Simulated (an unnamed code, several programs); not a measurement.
BaAg₂GeSe₄ (started from an entry of an open crystallographic database), relaxed with PBE in the unnamed code (plane waves, PAW): it is orthorhombic, I222 (No. 23); conventional cell a = 7.050 Å, b = 7.504 Å, c = 8.443 Å, 27.92 Å³ an atom. Ba has 8 Se at 3.45–3.48 Å; Ag has 4 Se at 2.58–3.02 Å; Ge has 4 Se at 2.40 Å; Se has 1 Ge at 2.40 Å and 2 Ag at 2.58–3.02 Å and 2 Ba at 3.45–3.48 Å. The cell was then scaled with its shape and fractional coordinates held, which makes it stiffer than a relaxed compression. No spin polarisation and no zero-point or thermal motion.

```csv
V (Å³/atom),E (meV/atom)
26.242,17.01
27.080,4.02
27.917,0.00
29.593,13.43
```

Q: Pass a cubic E = c₀ + c₁u + c₂u² + c₃u³, with u = V − 27.708 Å³, through these points.

A: c₀ = 0.24, c₁ = -2.312, c₂ = 5.663, c₃ = -0.3841 (meV and Å³).

Q: Where is the minimum, and what bulk modulus follows?

A: dE/du = 0 at u = +0.209, so V₀ = 27.92 Å³. B = V₀ d²E/dV² = 27.92 × (2c₂ + 6c₃u) = 27.92 × 10.845 = 303 meV/Å³, and 1 meV/Å³ is 0.16022 GPa: 49 GPa. A third-order Birch-Murnaghan fit to all five points gives 27.92 Å³ and 48 GPa.

Q: Predict the energy and the pressure at the withheld volume, 28.755 Å³.

A: With u = +1.047: E ≈ 3.59 meV and P = −dE/dV ≈ -1.33 GPa. The run gives 3.54 meV and, from its stress, -1.32 GPa.

Run times: 5 of the runs behind this (PBE single point; inputs of 8 atoms) took 14 to 16 s of wall time each (median 15 s), on 2 threads of Arm Neoverse V1. Launch command: `dft run input.yaml --threads 2 --pin off --max-ram 3686MiB --backend cpu --events-out ev --progress --plain --runs-dir out`. The hosts were shared, so the times are rough. The unnamed code was a development build.
